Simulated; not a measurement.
# All-electron card of GeAs

```xyz
2
Lattice="-1.8575 1.8575 2.9160 1.8575 -1.8575 2.9160 1.8575 1.8575 -2.9160" Properties=species:S:1:pos:R:3 pbc="T T T"
Ge    0.0000    0.0000    0.0000
As    0.0000    0.0000    2.4144
```

Atom numbers follow the list: Ge1, As2.

The geometry is COD entry 1528444, unchecked; take it as a test cell.

Levels of theory: DFT, LDA, all-electron LAPW, scalar-relativistic; DFT, LDA, PAW with the program's default frozen-core files, scalar-relativistic.

For LAPW: a Γ-centred 14×14×14 k mesh, Fermi–Dirac smearing of 0.05 eV, basis error target 0.5 meV/atom, no spin polarisation. PAW takes a cutoff of 420 eV at this cell (files made with PBE, cores remade for this functional). The runs share mesh, smearing and spin set-up. Values come from LAPW unless marked.

```json
{
  "Pressure at this cell": "-17.8 kbar",
  "Band gap": "none: with an odd electron count and no spin polarisation the bands can't all be full, a metal in this set-up (spin order or a larger cell could open a gap)",
  "Stress xx, yy, zz (compression positive)": "-4.20, -4.20, 3.05 GPa",
  "Largest force": "0.576 eV/Å on Ge1",
  "Density of states at the Fermi level (0.2 eV bin)": "0.54 states/eV per cell",
  "Löwdin charges (with 0.06 e of the cell spilling out of the atomic basis, so their sizes and signs hang on that basis)": "Ge1 0.03, As2 0.03 e",
  "Bader charges (from the PAW run)": "Ge1 +0.34, As2 -0.34 e",
  "Volume per atom": "20.12 Å³"
}
```

Run times: of two timed runs behind this (inputs of 2 atoms), the shorter needed 28 s of wall time and the longer 72 s, on one thread of Intel Xeon 6975P-C (Granite Rapids). Launch command: `dft run input.yaml --threads 1 --pin off --max-ram 3072MiB --backend cpu --events-out ev --progress --plain --runs-dir out`. The hosts were shared with other jobs. The program was a development build.
